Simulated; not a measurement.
# CdTe (zincblende): zero-pressure volume and bulk modulus with revPBE

What volume and stiffness does revPBE give for CdTe (zincblende)?

Method: DFT revPBE, scalar-relativistic, plane waves, PAW.

### 1 The system as given

Symmetry: F-43m, No. 216, cubic system. Conventional cell: a = 6.410 Å, b = 6.410 Å, c = 6.410 Å, α = 90.00°, β = 90.00°, γ = 90.00°. Around Cd (site symmetry -43m) lie 4 Te at 2.78 Å. Around Te (site symmetry -43m) lie 4 Cd at 2.78 Å.

As a file:

```
CELL_PARAMETERS angstrom
0.00000 3.20500 3.20500
3.20500 0.00000 3.20500
3.20500 3.20500 0.00000
ATOMIC_POSITIONS crystal
Cd 0.00000 0.00000 0.00000
Te 0.25000 0.25000 0.25000
```

An earlier run on this cell at PBE gave 4.26 GPa at 32.922 Å³/atom (6×6×6 mesh), gap on the mesh 0.87 eV. The cell is compressed at this level.

### 2 At the given cell

input.yaml reads:

```yaml
crystal:
  lattice:
    - [0.0, 3.2049986979, 3.2049986979]
    - [3.2049986979, 0.0, 3.2049986979]
    - [3.2049986979, 3.2049986979, 0.0]
  atoms:
    - { symbol: Cd, position: [0.0, 0.0, 0.0] }
    - { symbol: Te, position: [0.25, 0.25, 0.25] }
basis:
  ecutwfc: 420
  ecutrho_ratio: 4
kpoints:
  mp_grid: { grid: [6, 6, 6] }
hamiltonian:
  xc: revpbe
scf:
  occupations: { method: gaussian, width: 0.05 }
output:
  forces: true
  stress: true
  eigenvalues: true
```

On the command line:

```bash
$ dft run input.yaml --threads 4 --pin off --max-ram 8192MiB --backend cpu --events-out ev --progress --plain --runs-dir out
```

After this run come: A step to a new volume; A step to a new volume; Volume × 0.98 of the new zero; Volume × 1.02 of the new zero; Volume × 0.96 of the new zero; Volume × 1.04 of the new zero.

Q: Predict the outcome of this session. Wanted: V0; B0; gap on the mesh.

**Answer**, as computed:

| quantity | value |
| --- | --- |
| V0 | 37.458 Å³/atom |
| B0 | 32 GPa |
| gap on the mesh | 0.60 eV |
| time in all | 6.9 s |

What this shows: revPBE puts the minimum at 37.46 Å³/atom, +13.8 % from the cell given, which stood at 4.3 GPa under PBE, with a bulk modulus of 32 GPa. A measured lattice constant a of CdTe is 6.482 Å (quoted in “Electronic structure, structural and optical properties of thermally evaporated CdTe thin films”, 2006, arxiv:cond-mat/0608141); the calculated 6.693 Å misses it by +3.3 %. 2 values of this kind are on record in papers (6.482 to 6.486 Å); this one was drawn at random among those near their median. The calculation is for 0 K without zero-point motion. Against the measured bulk modulus of CdTe, 42 GPa (powder; quoted in “Multiscale insight into the Cd1-xZnxTe vibrational-mechanical properties -- High-pressure experiments and ab initio calculations”, 2023, arxiv:2306.14539), the calculated 32 GPa is off by -25.0 %. The PAW datasets were made for PBE.

Spin-orbit coupling is left out, though the cell holds Te; it can move the gap.

**Sources of the measured values.**

**Q: What is the structure, and how large is the cell?**

A: The phase is cubic zinc blende, space group $F\bar{4}3m$, and the compiled cell edge at room temperature is $a = 6.4805 \pm 0.0004$ Å [1]. A static, zero-kelvin cell should be smaller by several thousandths of an ångström, because thermal expansion and zero-point motion both enlarge the measured one; that is well beyond the quoted uncertainty. In a nanocrystalline quantum-dot film on ZMO/CdS, annealed at low temperature, electron microscopy gives a (111) spacing of about $0.369$ nm [13]. This is a little over 1% below the spacing implied by the bulk cell, and is a doubtful guide to the ideal crystal.

**Q: What are the band gap and the nearby optical energies?**

A: The compiled gap is $1.606$ eV at 2 K [3], and the free-exciton binding energy is $10$ meV [6]. An exciton line therefore lies below the gap by that amount. Spin-orbit splitting raises the valence-band top, so a calculation without it should give a gap larger by about $0.3$ eV, other things being equal. Zero-point motion lowers the measured gap further. The $E_1$ transition is put at $3.44$ eV at 77 K and $3.28$ eV at room temperature [5], a fall of $0.16$ eV on warming.

**Q: What are the zone-centre phonons and the dielectric constants?**

A: Compiled room-temperature Raman values are $140$ cm$^{-1}$ for the TO mode and $169$ cm$^{-1}$ for the LO mode [2]. A second compilation has $140$ and $170$ cm$^{-1}$ [5], and infrared reflectivity also gives $140$ cm$^{-1}$ for TO [10]. The static relative permittivity is $10.2$ [4] and the high-frequency constant $7.2$ [7], both at room temperature. With the TO and LO frequencies above, they satisfy the Lyddane–Sachs–Teller relation to within a few per cent. Like the other figures from reference works, these suit a general comparison better than a fine test.

**Q: How stiff is the crystal, and how do its bands respond to shear?**

A: The compiled elastic constants are $C_{11} = 53.3$, $C_{12} = 36.5$ and $C_{44} = 20.4$ GPa [9]. The first two imply a bulk modulus of about $42$ GPa, as also tabulated [8]. For the valence-band shear deformation potential $b$, one paper quotes two earlier experimental results, $-1.05 \pm 0.01$ eV and $1.24$ eV, the second printed without a minus sign [12]. Their magnitudes differ by roughly $0.2$ eV. The same paper describes its own result as close to the first [12].

**Q: What happens under pressure?**

A: In a Bridgman-grown n-type single crystal compressed at room temperature, resistivity, carrier density and mobility change abruptly at about $4$ GPa [11]. The authors assign this to the transition to the rock-salt phase and find it in agreement with X-ray diffraction [11]. An onset seen on compression can lie above the equilibrium pressure that calculated enthalpies give.

Sources

[1] a printed reference work, on crystal structures and unit cells of minerals
[2] a printed reference work, on zone-centre phonons in semiconductors and insulators
[3] a printed reference work, on properties of compound semiconductors and elemental semiconductors
[4] a printed reference work, on semiconductor lattice properties for microwave transistors
[5] a printed reference work, on Raman scattering in narrow gap semiconductors
[6] a printed reference work, on luminescence-related properties of II-VI compound semiconductors
[7] a printed reference work, on mercury cadmium telluride alloy properties for infrared detectors
[8] a printed reference work, on semiconductor families for infrared photodetectors
[9] a printed reference work, on elastic constants of cubic semiconductor crystals
[10] a printed reference work, on infrared lattice optical properties of polar semiconductors
[11] "Hall-effect and resistivity measurements in CdTe and ZnTe at high pressure: Electronic structure of impurities in the zincblende phase and the semi-metallic or metallic character of the high-pressure phases" (2010, arXiv:1009.4304)
[12] "Angle-resolved optically detected magnetic resonance as a tool for strain determination in nanostructures" (2021, arXiv:2106.06451)
[13] "Study on the Aqueous CdTe Quantum Dots Solar Device Deposited by Blade Coating on Magnesium Zinc Oxide Window Layer" (2022, doi:10.3390/nano12091523)

From “Electronic structure, structural and optical properties of thermally evaporated CdTe thin films”, 2006, arxiv:cond-mat/0608141, for a bulk crystal of CdTe: lattice constant a 6.482 Å.

From “Multiscale insight into the Cd1-xZnxTe vibrational-mechanical properties -- High-pressure experiments and ab initio calculations”, 2023, arxiv:2306.14539, for a powder of CdTe: bulk modulus 42 ± 2 GPa.

Wall times with 2 atoms in the input, where recorded: revPBE single point (7 runs), 0.9 to 1.1 s each; PBE single point, 1.3 s. They ran on 4 threads of Arm Neoverse V1. Each time covers all that its run computed. The hosts were shared, and the program was a development build.
